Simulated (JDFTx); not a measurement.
In2Au: single point with LDA

Crystal: In2Au.

```
Au In
1.0
     0.00000    3.25100    3.25100
     3.25100    0.00000    3.25100
     3.25100    3.25100    0.00000
Au In
1 2
Direct
  0.00000 0.00000 0.00000
  0.75000 0.75000 0.75000
  0.25000 0.25000 0.25000
```

- Program: JDFTx 1.7.0 (patched build)
- Task: single point
- Functional: LDA
- Potentials or basis: PseudoDojo-SR-LDA-0.4.1-standard with smoothed tails
- Cutoff: 952 eV
- Density cutoff: 7619 eV
- k mesh: 7 × 7 × 7
- Occupations: fermi-dirac, width 0.05 eV
- Spin: no spin polarisation

- Pressure: -1.0 GPa
- Band gap on the k mesh: none (metal or under the smearing width)
- Loewdin charges: Au +0.61; In -0.24 e

Levels at points of the mesh, in eV from the Fermi level:
| k point | band 19 | band 20 | band 21 | band 22 | band 23 | band 24 | band 25 |
| --- | --- | --- | --- | --- | --- | --- | --- |
| (0.00, 0.00, 0.00) | -4.75 | -4.75 | 0.11 | 3.09 | 3.09 | 3.09 | 3.75 |

Wall time 3 min on 1 thread of Intel(R) Xeon(R) Platinum 8259CL CPU @ 2.50GHz (Skylake/Cascade Lake), on a shared host, peak memory 0.2 GiB.

Caveat: the empty levels aren't tightly converged. Spin-orbit coupling is left out, which matters for the levels of Au.
